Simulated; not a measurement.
CO2 on a (100) slab of ZnS (P6_3mc (No. 186)), 4 planes, outer planes ZnS (top) and ZnS (bottom), 1 a cell of 47.3 Å², relaxed and still whole (its atoms last):

```xyz
19
Lattice="7.5879 0.0000 0.0000 0.0000 6.2355 0.0000 0.0000 0.0000 22.4403" Properties=species:S:1:pos:R:3 pbc="T T T"
Zn    3.7939    6.2005    8.0000
Zn    0.0000    6.2005    8.0000
S     3.7939    3.8698    8.0000
S     0.0000    3.8698    8.0000
Zn    5.6909    3.0827    9.0952
Zn    1.8970    3.0827    9.0952
S     5.6909    0.7521    9.0952
S     1.8970    0.7521    9.0952
Zn    5.6942    6.1661   11.3830
Zn    1.8910    6.1733   11.3732
S     5.6896    3.8178   11.3517
S     1.8992    3.8186   11.3647
Zn   -0.0044    2.7152   11.9156
Zn    3.8013    2.7374   12.0062
S     0.0000    0.5884   12.5160
S     3.7922    0.5769   12.5059
O     3.7800    3.7957   14.4236
C     2.8873    4.4555   14.8112
O     1.9957    5.0922   15.2100
```

These are results of DFT PBE+D3(BJ), scalar-relativistic, plane waves, PAW, not measurements. Cutoff 420 eV; k points 2×3×1 on the computed 19-atom cell (Γ-centred); Gaussian smearing, width 0.05 eV; no spin polarisation. A dipole correction removes the field between periodic images along c.

It binds with 0.27 eV a molecule against the clean slab and the free molecule (no zero-point or thermal terms); its shortest contact is O–Zn 2.64 Å. Take first-order desorption with no barrier to adsorption, no reaction on the face and an assumed prefactor of 10^13 s⁻¹.

Task: How long does a molecule stay at 573 K?

Result: τ = ν⁻¹·exp(E/k_BT) with k_BT = 0.0494 eV: E/k_BT = 5.5, so τ ≈ 2×10^-11 s. At about one hit a site a second (10⁻⁶ mbar) the coverage is near τ × 1 s⁻¹, so a layer needs more than atmospheric pressure.

Task: Where does its peak lie in a desorption experiment heated at 2 K/s?

Result: The peak obeys E/(k_B·T_p²) = (ν/β)·exp(−E/k_BT_p). Solving gives T_p ≈ 103 K (E/k_BT_p = 30.5). An error of 0.1 eV in E moves it by about 38 K, and larger molecules have larger prefactors, which lowers it.

Task: Is this physisorption or chemisorption?

Result: The tightest contact, O–Zn 2.64 Å, is 1.40 times the sum of covalent radii, and deformation and lateral interaction add up to +0.01 eV; about 0.02 e cross the plane between them. This is physisorption.

The clean reference is an ideal cut relaxed in this small cell. Real faces with dangling bonds reconstruct or are passivated, and a lower clean face would weaken the binding, shorten τ and lower T_p.

Wall times, where recorded: PBE+D3(BJ) single point (3 runs, 3 to 19 atoms), 1.8 to 9.2 s each on 4 threads; PBE+D3(BJ) cell relaxation (4 atoms), 30 s on 4 threads; PBE+D3(BJ) relaxation (5 runs, 3 to 19 atoms), 48 s to 5.1 min each on 1 to 4 threads. They ran on Intel Xeon 6975P-C (Granite Rapids) or Intel Xeon at 2.7 GHz (where recorded). Launch command of the longest: `dft run input.yaml --threads 4 --pin off --max-ram 10240MiB --backend cpu --events-out ev --progress --plain --runs-dir out`. The times give a sense of scale, and aren't a controlled comparison. Some hosts were shared, so the times are rough. The program was a development build.
